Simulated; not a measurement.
Level of theory: DFT PBE, scalar-relativistic, plane waves, PAW. All cells share a 420 eV cutoff and Γ-centred k meshes spaced at most about 0.3 Å⁻¹ (about 0.25 or finer for metals, 2π included). No spin polarisation.

All energies are static (0 K, no zero-point motion).

Question: Order these relaxed structures of BW2 by energy, lowest first, with the energy over the lowest of them.
1. Space group P4/nmm (No. 129), tetragonal, a = 3.165 Å, c = 7.858 Å. Around B lie 6 W at 2.17–2.24 Å; around W on its first site lie 1 B at 2.17 Å, 4 W at 2.64 Å, 8 W at 3.07–3.16 Å and 1 W at 3.51 Å; W on its second site is surrounded by 5 B at 2.17–2.24 Å, 12 W at 3.07–3.17 Å and 1 W at 3.51 Å.
2. Space group Fm-3m (No. 225), cubic, a = 5.472 Å. B has 8 W at 2.37 Å; W has 4 B at 2.37 Å and 6 W at 2.74 Å.
3. Space group I4/mcm (No. 140), tetragonal, a = 5.580 Å, c = 4.791 Å. B has 8 W at 2.39 Å and 2 B at 2.40 Å; W has 4 B at 2.39 Å, 3 W at 2.68–2.71 Å and 8 W at 2.93–3.06 Å.
4. Space group Cmmm (No. 65), orthorhombic, a = 3.242 Å, b = 4.459 Å, c = 5.666 Å. B is surrounded by 4 W at 2.21 Å and 4 W at 2.69 Å; W is surrounded by 2 B at 2.21 Å, 5 W at 2.65–2.76 Å, 2 B at 2.69 Å, 1 W at 3.02 Å and 2 W at 3.24 Å.
5. Space group P6/mmm (No. 191), hexagonal, a = 5.758 Å, c = 2.979 Å. B has 6 W at 2.23 Å; around W on a site of symmetry mmm lie 4 B at 2.23 Å and 8 W at 2.88–2.98 Å; W on a site of symmetry 6/mmm is surrounded by 8 W at 2.88–2.98 Å.

Answer: 3 (0 meV/atom), 1 (243 meV/atom), 2 (700 meV/atom), 4 (880 meV/atom), 5 (907 meV/atom). Forms: cell 3 I4/mcm; cell 1 P4/nmm; cell 2 fluorite type, Fm-3m; cell 4 Cmmm; cell 5 P6/mmm. Counting B atoms around W (those within 1.25 times the shortest such distance or 1.15 times the sum of covalent radii; a plus sign parts nearer from farther groups; the shortest distance is added where it is long for a bond; a slash parts the counts of unlike sites): cell 3 has W 4; cell 1 has W 1/5; cell 2 has W 4; cell 4 has W 2+2; cell 5 has W 4/12 from 3.6 Å. Origin: cell 1, cell 2, cell 4 and cell 5, invented; cell 3, reached from a cell as deposited in COD, among other starts.

The k mesh leaves some 4 meV/atom of noise in the energy of each metallic cell. These runs have no spin–orbit coupling, which can matter for W. Cells relaxed within their symmetry can be saddle points. Some types were kept out of the candidates beforehand, so the set may lack a known form.
